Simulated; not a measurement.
AlPt3:

```
Pt Al
1.0
     3.88993    0.00000    0.00000
     0.00000    3.88993    0.00000
     0.00000    0.00000    3.88993
Pt Al
3 1
Direct
  0.50000 0.00000 0.50000
  0.50000 0.50000 0.00000
  0.00000 0.50000 0.50000
  0.00000 0.00000 0.00000
```

The cell comes from a database or a generator and needn't be the stable form of this composition.

- Program: an electronic-structure code
- Task: single point
- Functional: PBE
- Potentials or basis: all-electron LAPW, scalar-relativistic
- Cutoff: 276 eV (chosen from the basis error)
- Basis error allowed: 0.001 eV/atom
- k mesh: 7 × 7 × 7
- Occupations: fermi-dirac, width 0.05 eV
- Spin: no spin polarisation

On this cell: pressure 5.4 GPa; largest force zero by symmetry; band gap on the k mesh none (metal or under the smearing width).

The same run follows on a disturbed copy (atoms moved at random, drawn with an rms of 0.05 Å):

```
Pt Al
1.0
     3.88993    0.00000    0.00000
     0.00000    3.88993    0.00000
     0.00000    0.00000    3.88993
Pt Al
3 1
Direct
  0.49540 0.98799 0.50235
  0.49932 0.50867 0.00152
  0.00653 0.49793 0.50912
  0.00803 0.99534 0.99411
```

Question: What changes?

Answer: The energy (extrapolated to zero smearing) moves by +15.8 meV/atom; pressure 6.1 GPa; largest force 1.208 eV/Å; band gap on the k mesh none (metal or under the smearing width).

Forces in eV/Å, atoms in the order of the input:
```
Pt   0.491  1.093 -0.157
Pt   0.370 -0.792  0.334
Pt  -0.675 -0.469 -0.358
Al  -0.187  0.168  0.181
```

Stress tensor (GPa, compression positive):
```
5.95 0.12 0.02
0.12 6.16 0.03
0.02 0.03 6.30
```

Timing: of two timed runs behind this (PBE single point; inputs of 4 atoms), the shorter needed 7.8 s of wall time and the longer 1.9 min, on 2 threads of AMD EPYC 9R45 (Zen 5). Launch command: `dft run input.yaml --threads 2 --pin off --max-ram 6144MiB --backend cpu --events-out ev --progress --plain --runs-dir out`. The hosts were shared, so the times are rough. The program was a development build.
